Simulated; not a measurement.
# SrWO4: properties at the relaxed cell

The task here is to estimate one member of a computed series from the others.

Computed with an electronic-structure code (DFT PBE, scalar-relativistic, plane waves, PAW, unless a step's input says otherwise).

### The structure to begin with

Symmetry: I4_1/a, No. 88, tetragonal system. Conventional cell: a = 5.488 Å, b = 5.488 Å, c = 12.126 Å, α = 90.00°, β = 90.00°, γ = 90.00°. Around Sr (site symmetry -4) lie 8 O at 2.61 to 2.65 Å. Around W (site symmetry -4) lie 4 O at 1.80 Å. O (site symmetry 1) has 1 W at 1.80 Å as nearest neighbours.

Coordinates:

```cif
data_structure
_symmetry_space_group_name_H-M 'I4_1/a:1'
_symmetry_Int_Tables_number 88
_cell_length_a 5.4876
_cell_length_b 5.4876
_cell_length_c 12.1260
_cell_angle_alpha 90.000
_cell_angle_beta 90.000
_cell_angle_gamma 90.000
_cell_volume 365.15
loop_
_atom_site_label
_atom_site_type_symbol
_atom_site_symmetry_multiplicity
_atom_site_Wyckoff_symbol
_atom_site_fract_x
_atom_site_fract_y
_atom_site_fract_z
_atom_site_occupancy
Sr1 Sr 4 a 0.00000 0.50000 0.25000 1
W1 W 4 b 0.50000 0.00000 0.25000 1
O1 O 16 f 0.73666 0.36309 0.08174 1
```

It goes back to an entry of the Materials Project.

It is the result of an earlier relaxation at this level (volume 15.21 Å³/atom; gap on the mesh: 4.45 eV).

The first run:

input.yaml reads:

```yaml
crystal:
  lattice:
    - [-2.7160594077, 2.7160594077, 6.0017299598]
    - [2.7160594077, -2.7160594077, 6.0017299598]
    - [2.7160594077, 2.7160594077, -6.0017299598]
  atoms:
    - { symbol: Sr, position: [0.75, 0.25, 0.5] }
    - { symbol: Sr, position: [0.0, 0.0, 0.0] }
    - { symbol: W, position: [0.25, 0.75, 0.5] }
    - { symbol: W, position: [0.5, 0.5, 0.0] }
    - { symbol: O, position: [0.4448280553, 0.8184013178, 0.0997510534] }
    - { symbol: O, position: [0.5684013178, 0.9686502644, 0.8735732625] }
    - { symbol: O, position: [0.0950770019, 0.6948280553, 0.1264267375] }
    - { symbol: O, position: [0.7186502644, 0.3450770019, 0.9002489466] }
    - { symbol: O, position: [0.0313497356, 0.9049229981, 0.5997510534] }
    - { symbol: O, position: [0.6549229981, 0.5551719447, 0.3735732625] }
    - { symbol: O, position: [0.1815986822, 0.2813497356, 0.6264267375] }
    - { symbol: O, position: [0.3051719447, 0.4315986822, 0.4002489466] }
basis:
  ecutwfc: 420
kpoints:
  mp_grid: { grid: [6, 6, 6] }
hamiltonian:
  xc: pbe
scf:
  occupations: { method: gaussian, width: 0.02 }
output:
  forces: true
  stress: true
  eigenvalues: true
  write_density: true
  write_potential: true
  elf: true
  volumetric_format: npy
relax:
  adjacent_minimum: "off"
  f_tol: 0.01
  max_steps: 30
  cell: { stress_tol: 0.1, fix: [volume] }
```

Command:

```
$ dft run input.yaml --threads 4 --pin off --max-ram 10240MiB --backend cpu --events-out ev --progress --plain --runs-dir out
```

Among the steps run: Point at V/V0 = 0.97; Volume × 1.03; Volume × 0.94; The cell scaled to 1.06 of its volume; The cell scaled to 0.91 of its volume; The cell scaled to 1.10 of its volume; Volume × 0.88.

One of the session's tables, all rows but one given; the rest of the session is left out.

It belongs to the step «Fit of the equation of state». 

| volume (Å³/atom) | energy above the lowest point (meV/atom) | pressure (GPa) | gap on the mesh (eV) |
| --- | --- | --- | --- |
| 13.389 | 55.3 | 10.91 | 4.43 |
| 13.845 | 29.3 | 7.47 | 4.43 |
| 14.302 | 12.3 | 4.55 | 4.43 |
| 14.758 | ? | ? | ? |
| 15.215 | 0.0 | 0.03 | 4.45 |
| 15.671 | 2.4 | -1.70 | 4.45 |
| 16.128 | 9.4 | -3.14 | 4.46 |
| 16.736 | 24.3 | -4.68 | 4.47 |

**Question.** Estimate the row for volume (Å³/atom) = 14.758.

Worked estimate for «energy above the lowest point (meV/atom)». A straight line through the neighbours (14.302, 12.3) and (15.215, 0.0) gives 12.3 + (0.0 − 12.3) × (14.758 − 14.302) / (15.215 − 14.302) = 6.2; a parabola fitted to 4 rows on both sides gives 2.9.

As computed: energy above the lowest point (meV/atom): 2.9; pressure (GPa): 2.09; gap on the mesh (eV): 4.44. In «energy above the lowest point (meV/atom)» the line misses by +3.3 and the parabola by 0.0.

Wall times with 12 atoms in the input, where recorded: PBE fixed-volume relaxation (7 runs), 46 to 65 s each; PBE cell relaxation, 1.7 min. They ran on 4 threads of Intel Xeon Platinum 8259CL (Skylake/Cascade Lake). Each time covers all that its run computed. The hosts were shared, so the times are rough. The program was a development build.
